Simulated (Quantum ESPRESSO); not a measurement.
# BAs (F-43m): a volume series of phonon spectra, part 4 of 9

Aim: how the vibrations of BAs shift with volume, and the expansion that follows.

Measurements to reproduce:
- volume expansion coefficient 11.55 1e-6/K near room temperature (given in “Basic Physical Properties of Cubic Boron Arsenide (three times its linear coefficient)”, 2019, arxiv:1911.11281)
- volume expansion coefficient 10.8 1e-6/K near room temperature (given in “Thermal expansion coefficients of high thermal conducting BAs and BP materials (three times its linear coefficient)”, 2019, arxiv:1906.04101)

Quantum ESPRESSO 7.5; DFT LDA, scalar-relativistic, plane waves, GBRV ultrasoft pseudopotentials.

So far. Step 3 (Relaxation): After the last step pw.x solved the final cell once more on a basis chosen for it, which moves the energy without moving the atoms. Step 4 (Ground state at this cell): On a basis chosen for the relaxed cell the pressure is -0.0060 GPa, small enough for phonons.

### 5. Born charges and dielectric tensor

In a polar crystal the Born charges and ε∞ give the long-range dipole term that a finite supercell misses. They are those of this k-mesh and were not tested on a denser one; where the gap is small they converge slowly, and the LO modes with them.

The input, ph.in:

```
phonons
&INPUTPH
  prefix = 'x'
  outdir = './tmp'
  fildyn = 'x.dyn'
  tr2_ph = 1.0d-18
  epsil  = .true.
/
0.000000000 0.000000000 0.000000000
```

The input, scf.in:

```
&CONTROL
  calculation = 'scf'
  prefix      = 'x'
  outdir      = './tmp'
  pseudo_dir  = './pseudo'
  tprnfor     = .true.
  tstress     = .true.
/
&SYSTEM
  ibrav       = 0
  nat         = 2
  ntyp        = 2
  ecutwfc     = 40.0
  ecutrho     = 240.0
  occupations = 'fixed'
  nbnd        = 6
/
&ELECTRONS
  conv_thr         = 1.0d-12
  mixing_beta      = 0.7
  electron_maxstep = 100
/
ATOMIC_SPECIES
 B      10.8100  B.upf
 As     74.9216  As.upf
CELL_PARAMETERS angstrom
     0.000000000    2.374041691    2.374041691
     2.374041691    0.000000000    2.374041691
     2.374041691    2.374041691    0.000000000
ATOMIC_POSITIONS crystal
 B      0.000000000   0.000000000   0.000000000
 As     0.250000000   0.250000000   0.250000000
K_POINTS automatic
 12 12 12 0 0 0
```

The run is started by

```bash
OMP_NUM_THREADS=1 mpirun -n 8 ph.x -nk 8 -in ph.in > ph.out
```

Log:

```text
[banner, memory and clock lines left out]
Program PHONON v.7.5

     ./tmp/x.save/

     IMPORTANT: XC functional enforced from input :
     Exchange-correlation= PZ
                           (   1   1   0   0   0   0   0)
     Any further DFT definition will be discarded
     Please, verify this is what you really want

     G-vector sticks info

     Reading collected, re-writing distributed wavefunctions in ./tmp/

     Number and degeneracy of irreps per q-point
       N         xq(1)         xq(2)         xq(3)   N irreps
       1   0.000000000   0.000000000   0.000000000       2
        3   3

     Calculation of q =    0.0000000   0.0000000   0.0000000

     phonons

     bravais-lattice index     =            0
     lattice parameter (alat)  =       6.3446  a.u.
     unit-cell volume          =     180.5891 (a.u.)^3
     number of atoms/cell      =            2
     number of atomic types    =            2
     kinetic-energy cut-off    =      40.0000  Ry
     charge density cut-off    =     240.0000  Ry
     convergence threshold     =      1.0E-18
     beta                      =       0.7000
     number of iterations used =            4
     Exchange-correlation= PZ
                           (   1   1   0   0   0   0   0)

     celldm(1)=    6.34457  celldm(2)=    0.00000  celldm(3)=    0.00000
     celldm(4)=    0.00000  celldm(5)=    0.00000  celldm(6)=    0.00000

     crystal axes: (cart. coord. in units of alat)
               a(1) = (  0.0000  0.7071  0.7071 )
               a(2) = (  0.7071  0.0000  0.7071 )
               a(3) = (  0.7071  0.7071  0.0000 )

     reciprocal axes: (cart. coord. in units 2 pi/alat)
               b(1) = ( -0.7071  0.7071  0.7071 )
               b(2) = (  0.7071 -0.7071  0.7071 )
               b(3) = (  0.7071  0.7071 -0.7071 )

     Atoms inside the unit cell:

     Cartesian axes

     site n.  atom      mass           positions (alat units)
        1  B      10.8100   tau(    1) = (    0.00000    0.00000    0.00000  )
        2  As     74.9216   tau(    2) = (    0.35355    0.35355    0.35355  )

     Computing dynamical matrix for
                    q = (   0.0000000   0.0000000   0.0000000 )

     25 Sym.Ops. (with q -> -q+G )

     G cutoff =  244.7124  (  11311 G-vectors)     FFT grid: ( 32, 32, 32)
     G cutoff =  163.1416  (   6183 G-vectors)  smooth grid: ( 25, 25, 25)
     number of k points=    72
                       cart. coord. in units 2pi/alat
        k(    1) = (   0.0000000   0.0000000   0.0000000), wk =   0.0011574
        k(    2) = (   0.0589256   0.0589256  -0.0589256), wk =   0.0092593
        k(    3) = (   0.1178511   0.1178511  -0.1178511), wk =   0.0092593
        k(    4) = (   0.1767767   0.1767767  -0.1767767), wk =   0.0092593
        k(    5) = (   0.2357023   0.2357023  -0.2357023), wk =   0.0092593
        k(    6) = (   0.2946278   0.2946278  -0.2946278), wk =   0.0092593
        k(    7) = (  -0.3535534  -0.3535534   0.3535534), wk =   0.0046296
        k(    8) = (   0.1178511   0.0000000  -0.0000000), wk =   0.0069444
        k(    9) = (   0.1767767   0.0589256  -0.0589256), wk =   0.0277778
        k(   10) = (   0.2357023   0.1178511  -0.1178511), wk =   0.0277778
        k(   11) = (   0.2946278   0.1767767  -0.1767767), wk =   0.0277778
        k(   12) = (   0.3535534   0.2357023  -0.2357023), wk =   0.0277778
        k(   13) = (  -0.2946278  -0.4124790   0.4124790), wk =   0.0277778
        k(   14) = (  -0.2357023  -0.3535534   0.3535534), wk =   0.0277778
        k(   15) = (  -0.1767767  -0.2946278   0.2946278), wk =   0.0277778
        k(   16) = (  -0.1178511  -0.2357023   0.2357023), wk =   0.0277778
[...]
k(   65) = (  -0.2357023  -0.4714045   0.7071068), wk =   0.0277778
        k(   66) = (  -0.1767767  -0.4124790   0.6481812), wk =   0.0555556
        k(   67) = (  -0.1178511  -0.3535534   0.5892557), wk =   0.0277778
        k(   68) = (  -0.1178511  -0.4714045   0.7071068), wk =   0.0277778
        k(   69) = (  -0.0589256  -0.4124790   0.6481812), wk =   0.0555556
        k(   70) = (   0.0000000  -0.3535534   0.5892557), wk =   0.0277778
        k(   71) = (  -0.7071068   0.2357023   0.0000000), wk =   0.0138889
        k(   72) = (  -0.7071068   0.3535534   0.0000000), wk =   0.0069444

     PseudoPot. # 1 for B  read from file:
     ./pseudo/B.upf
     Pseudo is Ultrasoft + core correction, Zval =  3.0
     Using radial grid of  781 points,  4 beta functions with:
                l(1) =   0
                l(2) =   0
                l(3) =   1
                l(4) =   1
     Q(r) pseudized with  8 coefficients,  rinner =    1.100   1.100   1.100

     PseudoPot. # 2 for As read from file:
     ./pseudo/As.upf
     Pseudo is Ultrasoft + core correction, Zval =  5.0
     Using radial grid of  875 points,  6 beta functions with:
                l(1) =   0
                l(2) =   0
                l(3) =   1
                l(4) =   1
                l(5) =   2
                l(6) =   2
     Q(r) pseudized with  8 coefficients,  rinner =    1.300   1.300   1.300
                                                       1.300   1.300

     Mode symmetry, T_d (-43m)  point group:

     Electric field:
     Dielectric constant
     Born effective charges as d Force / d E

     Atomic displacements:
     There are    2 irreducible representations

     Representation     1      3 modes -  To be done

     Representation     2      3 modes -  To be done

     Alpha used in Ewald sum =   2.5000

     Electric Fields Calculation

      thresh= 1.000E-02 alpha_mix =  0.700 |ddv_scf|^2 =  1.527E-07

      thresh= 3.908E-05 alpha_mix =  0.700 |ddv_scf|^2 =  2.046E-09

      thresh= 4.523E-06 alpha_mix =  0.700 |ddv_scf|^2 =  9.052E-11

      thresh= 9.514E-07 alpha_mix =  0.700 |ddv_scf|^2 =  3.084E-13

      thresh= 5.553E-08 alpha_mix =  0.700 |ddv_scf|^2 =  1.274E-14

      thresh= 1.129E-08 alpha_mix =  0.700 |ddv_scf|^2 =  2.367E-17

      thresh= 4.865E-10 alpha_mix =  0.700 |ddv_scf|^2 =  3.010E-19

     End of electric fields calculation

          Dielectric constant in cartesian axis

          (       9.705366610      -0.000000000      -0.000000000 )
          (      -0.000000000       9.705366610      -0.000000000 )
          (      -0.000000000      -0.000000000       9.705366610 )

          Effective charges (d Force / dE) in cartesian axis without acoustic sum rule applied (asr)

           atom    1  B     Mean Z*:       -0.53213
      Ex  (       -0.53213       -0.00000        0.00000 )
      Ey  (        0.00000       -0.53213       -0.00000 )
      Ez  (        0.00000        0.00000       -0.53213 )
           atom    2  As    Mean Z*:        0.52773
      Ex  (        0.52773        0.00000        0.00000 )
      Ey  (        0.00000        0.52773        0.00000 )
      Ez  (        0.00000        0.00000        0.52773 )

          Effective charges Sum: Mean:       -0.00440
             -0.00440        0.00000        0.00000
              0.00000       -0.00440        0.00000
              0.00000        0.00000       -0.00440

          Effective charges (d Force / dE) in cartesian axis with asr applied:
           atom    1  B     Mean Z*:       -0.52993
      E*x (       -0.52993       -0.00000       -0.00000 )
      E*y (       -0.00000       -0.52993       -0.00000 )
      E*z (        0.00000       -0.00000       -0.52993 )
           atom    2  As    Mean Z*:        0.52993
      E*x (        0.52993        0.00000        0.00000 )
      E*y (        0.00000        0.52993        0.00000 )
      E*z (       -0.00000        0.00000        0.52993 )

     Representation #   1 modes #   1   2   3

     Self-consistent Calculation

      thresh= 1.000E-02 alpha_mix =  0.700 |ddv_scf|^2 =  9.892E-08

      thresh= 3.145E-05 alpha_mix =  0.700 |ddv_scf|^2 =  6.765E-09

      thresh= 8.225E-06 alpha_mix =  0.700 |ddv_scf|^2 =  1.439E-11

      thresh= 3.794E-07 alpha_mix =  0.700 |ddv_scf|^2 =  5.634E-13

      thresh= 7.506E-08 alpha_mix =  0.700 |ddv_scf|^2 =  1.521E-15

      thresh= 3.900E-09 alpha_mix =  0.700 |ddv_scf|^2 =  1.177E-17

      thresh= 3.430E-10 alpha_mix =  0.700 |ddv_scf|^2 =  6.532E-19

     End of self-consistent calculation

     Convergence has been achieved

     Representation #   2 modes #   4   5   6

     Self-consistent Calculation

      thresh= 1.000E-02 alpha_mix =  0.700 |ddv_scf|^2 =  5.513E-08

      thresh= 2.348E-05 alpha_mix =  0.700 |ddv_scf|^2 =  9.234E-10

      thresh= 3.039E-06 alpha_mix =  0.700 |ddv_scf|^2 =  7.014E-11

      thresh= 8.375E-07 alpha_mix =  0.700 |ddv_scf|^2 =  1.516E-13

      thresh= 3.893E-08 alpha_mix =  0.700 |ddv_scf|^2 =  3.176E-15

      thresh= 5.636E-09 alpha_mix =  0.700 |ddv_scf|^2 =  1.682E-17

      thresh= 4.101E-10 alpha_mix =  0.700 |ddv_scf|^2 =  9.145E-19

     End of self-consistent calculation

     Convergence has been achieved

     Number of q in the star =    1
     List of q in the star:
          1   0.000000000   0.000000000   0.000000000

          Dielectric constant in cartesian axis

          (       9.705366610      -0.000000000      -0.000000000 )
          (      -0.000000000       9.705366610      -0.000000000 )
          (      -0.000000000      -0.000000000       9.705366610 )

          Effective charges (d Force / dE) in cartesian axis without acoustic sum rule applied (asr)

           atom    1  B     Mean Z*:       -0.53213
      Ex  (       -0.53213       -0.00000        0.00000 )
      Ey  (        0.00000       -0.53213       -0.00000 )
      Ez  (        0.00000        0.00000       -0.53213 )
           atom    2  As    Mean Z*:        0.52773
      Ex  (        0.52773        0.00000        0.00000 )
      Ey  (        0.00000        0.52773        0.00000 )
      Ez  (        0.00000        0.00000        0.52773 )

          Effective charges Sum: Mean:       -0.00440
             -0.00440        0.00000        0.00000
              0.00000       -0.00440        0.00000
              0.00000        0.00000       -0.00440

          Effective charges (d Force / dE) in cartesian axis with asr applied:
           atom    1  B     Mean Z*:       -0.52993
      E*x (       -0.52993       -0.00000       -0.00000 )
      E*y (       -0.00000       -0.52993       -0.00000 )
      E*z (        0.00000       -0.00000       -0.52993 )
           atom    2  As    Mean Z*:        0.52993
      E*x (        0.52993        0.00000        0.00000 )
      E*y (        0.00000        0.52993        0.00000 )
      E*z (       -0.00000        0.00000        0.52993 )

     Diagonalizing the dynamical matrix

     q = (    0.000000000   0.000000000   0.000000000 )

 **************************************************************************
     freq (    1) =      -0.248877 [THz] =      -8.301632 [cm-1]
     freq (    2) =      -0.248877 [THz] =      -8.301632 [cm-1]
     freq (    3) =      -0.248877 [THz] =      -8.301632 [cm-1]
     freq (    4) =      21.038530 [THz] =     701.769807 [cm-1]
     freq (    5) =      21.038530 [THz] =     701.769807 [cm-1]
     freq (    6) =      21.038530 [THz] =     701.769807 [cm-1]
 **************************************************************************

     Mode symmetry, T_d (-43m)  point group:

     freq (   1-   3) =         -8.3  [cm-1]   --> T_2  G_15 P_4   I+R
     freq (   4-   6) =        701.8  [cm-1]   --> T_2  G_15 P_4   I+R
```

The job ended after 13 s (8 MPI ranks of Arm Neoverse V2, shared host; 1.7 min of CPU time).

This step gave:

* Γ frequencies: -8.3, -8.3, -8.3, 701.8, 701.8, 701.8 cm⁻¹ (negative: imaginary)
* Γ symmetry: T_2 G_15 P_4 I+R, T_2 G_15 P_4 I+R, T_2 G_15 P_4 I+R, T_2 G_15 P_4 I+R, T_2 G_15 P_4 I+R, T_2 G_15 P_4 I+R

ε∞:

```
9.71 0.00 0.00
0.00 9.71 0.00
0.00 0.00 9.71
```

Born charge (rows field, columns displacement), before the sum rule (e), principal values of the symmetric part by kind of site:

```
atom  atoms with these values      low   middle     high     mean
  B1                        1  -0.5321  -0.5321  -0.5321  -0.5321
 As2                        1   0.5277   0.5277   0.5277   0.5277
```

In full for As2:

```
0.5277 0.0000 0.0000
0.0000 0.5277 0.0000
0.0000 0.0000 0.5277
```

The Born charges sum to zero within 0.0044 e; the rest is removed before use. Acoustic frequencies in this log differ from zero by the error of the sum rule, which ph.x does not impose.

[end of part 4 of 9]

[Logs are printed without paths, hosts, clocks, repeated set-up lines and the standing remarks that a program may print on its own settings, such as how far it seeks lower states.]

[Hosts, paths, dates, database ids (printed as entryN), source tags and the programs' standing remarks are cut or masked in the printed files.]

[A step with changed settings may run another functional than the one named; its input shows which.]

[Of the runs on displaced cells, only some may be shown.]
